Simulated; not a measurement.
Input and command of a plane-wave DFT calculation:

```yaml
crystal:
  lattice:
    - [2.7847129561, 1.6077547748, 2.2975620489]
    - [-2.7847129561, 1.6077547748, 2.2975620489]
    - [0.0, -3.2155095497, 2.2975620489]
  atoms:
    - { symbol: Fe, position: [0.5, 0.5, 0.5], spin: 3.08 }
    - { symbol: Bi, position: [0.0, 0.0, 0.0] }
    - { symbol: O, position: [0.0, 0.5, 0.5] }
    - { symbol: O, position: [0.5, 0.0, 0.5] }
    - { symbol: O, position: [0.5, 0.5, 0.0] }
basis:
  ecutwfc: 300
kpoints:
  mp_grid: { grid: [12, 12, 12] }
hamiltonian:
  xc: pbe
scf:
  occupations: { method: gaussian, width: 0.1 }
output:
  forces: true
  stress: true
  eigenvalues: true
  populations: true
magnetization:
  spin_polarized: true
relax:
  adjacent_minimum: "off"
  f_tol: 0.01
  max_steps: 60
  cell: { stress_tol: 0.05 }
```

```bash
dft run input.yaml --threads 1 --pin off --max-ram 2560MiB --backend cpu --events-out ev --progress --plain --runs-dir out
```

Processor: Intel(R) Xeon(R) Platinum 8488C (Sapphire Rapids), 1 thread, on a host shared with other jobs.

How long does it run, and how much memory does it take?

About 6.7 min on 1 thread of Intel(R) Xeon(R) Platinum 8488C (Sapphire Rapids), with other jobs on the host, peak memory 0.69 GiB. It solves 32 bands at 189 k points (the mesh reduced by the symmetry that the task leaves, which can be less than the crystal's) with about 691 plane waves (on the last cell), in 192 SCF iterations over 21 ionic steps.
